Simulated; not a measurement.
# InSb: an axial (c/a) deformation path

An exercise on one series of results from a longer session: the logs are not shown, and one member is left open.

Method: DFT PBEsol, scalar-relativistic, plane waves, PAW.

## The structure to begin with

Symmetry: Imm2, No. 44, orthorhombic system. The conventional cell has a = 5.853 Å, b = 6.159 Å, c = 3.161 Å, α = 90.00°, β = 90.00°, γ = 90.00°. In (site symmetry mm2) has 6 Sb at 3.08 to 3.41 Å and 2 In at 3.16 Å as nearest neighbours. Around Sb (site symmetry mm2) lie 6 In at 3.08 to 3.41 Å and 2 Sb at 3.16 Å.

Structure file:

```cif
data_structure
_symmetry_space_group_name_H-M 'P 1'
_symmetry_Int_Tables_number 1
_cell_length_a 4.5327
_cell_length_b 4.5327
_cell_length_c 4.5327
_cell_angle_alpha 99.571
_cell_angle_beta 94.409
_cell_angle_gamma 139.188
_cell_volume 56.97
loop_
_atom_site_label
_atom_site_type_symbol
_atom_site_fract_x
_atom_site_fract_y
_atom_site_fract_z
_atom_site_occupancy
In1 In 0.59766 0.09766 0.50000 1
Sb1 Sb 0.15151 0.15151 0.00000 1
```

Source of the structure: the Materials Project (structure only).

Set-up of the first run:

File input.yaml:

```yaml
crystal:
  lattice:
    - [-2.926539, 3.079436, 1.580396]
    - [2.926539, -3.079436, 1.580396]
    - [2.926539, 3.079436, -1.580396]
  atoms:
    - { symbol: In, position: [0.597661, 0.097661, 0.5] }
    - { symbol: Sb, position: [0.151513, 0.151513, 0.0] }
basis:
  ecutwfc: 420
kpoints:
  mp_grid: { grid: [6, 6, 6] }
hamiltonian:
  xc: pbesol
scf:
  occupations: { method: gaussian, width: 0.1 }
output:
  forces: true
  stress: true
  eigenvalues: true
```

Started as:

```bash
$ dft run input.yaml --threads 1 --pin off --max-ram 2560MiB --backend cpu --events-out ev --progress --plain --runs-dir out
```

Steps of the session up to this table: A first look at the start; The undisturbed cell; ρ = 0.850; At ρ = 1.200; At ρ = 0.920; At ρ = 1.100; ρ = 0.960; ρ = 1.050; ρ = 0.800; ρ = 1.300.

One table of the session follows, with a row left open; its other results are not shown here.

Collected from the runs (energy zero: the undisturbed cell):

| ρ | ΔE (meV/atom) | pressure (GPa) |
| --- | --- | --- |
| 0.800 | 284.2 | 3.5 |
| 0.850 | 137.9 | 0.6 |
| 0.920 | 29.0 | -2.0 |
| 0.960 | ? | ? |
| 1.000 | 0.0 | -2.9 |
| 1.050 | -2.5 | -3.0 |
| 1.100 | 3.7 | -2.9 |
| 1.200 | 38.3 | -2.0 |
| 1.300 | 92.6 | -0.7 |

**Question.** Estimate the row for ρ = 0.960.

Worked estimate for «ΔE (meV/atom)». A straight line through the neighbours (0.920, 29.0) and (1.000, 0.0) gives 29.0 + (0.0 − 29.0) × (0.960 − 0.920) / (1.000 − 0.920) = 14.5; a parabola fitted to 4 rows on both sides gives 4.5.

The run gave: ΔE (meV/atom): 5.9; pressure (GPa): -2.6. In «ΔE (meV/atom)» the line misses by +8.6 and the parabola by -1.4.

Limits of these values: The settings of these runs were drawn from a wide range and may not be converged.

Timing: 10 of the runs behind this (PBEsol single point; inputs of 2 atoms) took 8.2 to 32 s of wall time each (median 28 s), on one thread of Intel Xeon at 2.5 GHz (Skylake/Cascade Lake). The hosts were shared, and the program was a development build.
